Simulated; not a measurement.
## BiTe3: the effect of target pressure

Crystal: BiTe3.

```xyz
4
Lattice="2.1584 1.2462 8.2915 -2.1584 1.2462 8.2915 0.0000 -2.4923 8.2915" Properties=species:S:1:pos:R:3 pbc="T T T"
Bi    0.0000    0.0000   15.1097
Te    0.0000    0.0000    4.8461
Te    0.0000    0.0000    0.5652
Te    0.0000    0.0000   19.3157
```

The cell comes from a database or a generator and needn't be the stable form of this composition.

Alike in all runs:

```yaml
Program: an electronic-structure code
Task: relaxation of cell and atoms
Functional: PBEsol
Potentials_or_basis: built-in PAW
Cutoff: "420 eV (not typed: the program's choice for these potentials)"
k_mesh: 7 × 7 × 7
Occupations: fermi-dirac, width 0.05 eV
Spin: no spin polarisation
```

Each run relaxes the cell or the atoms first.

```csv
target pressure,relaxed volume (Å³/atom)
0 GPa,31.52
2 GPa,29.85
5 GPa,?
10 GPa,25.78
20 GPa,23.15
30 GPa,21.49
```

Task: What does the run with target pressure 5 GPa give?

Result: Relaxed volume 28.17 Å³/atom.

Worked out: In Murnaghan's law V^(-B') rises as a straight line in P. The other rows fit best with B' = 4.1, V0 = 31.51 Å³/atom and B0 = 32 GPa, which gives 27.95 Å³/atom at 5 GPa, against the run's 28.17.

Caveats: the plane-wave basis is chosen anew once the cell has moved, so the energies of steps on either side of that aren't comparable; the PAW data sets come from PBE, with cores solved anew for the run's functional, which leaves a small shift of forces and pressure; the volume moved by over 15 % (some runs).

Time and hardware: 6 timed runs behind this (PBEsol cell relaxation; inputs of 4 atoms) took 82 s to 3.4 min of wall time each (median 2.5 min), on 2 threads of Intel Xeon Platinum 8375C (Ice Lake). Launch command: `dft run input.yaml --threads 2 --pin off --max-ram 5632MiB --backend cpu --events-out ev --progress --plain --runs-dir out`. The hosts were shared, so the times are rough. The program was a development build.
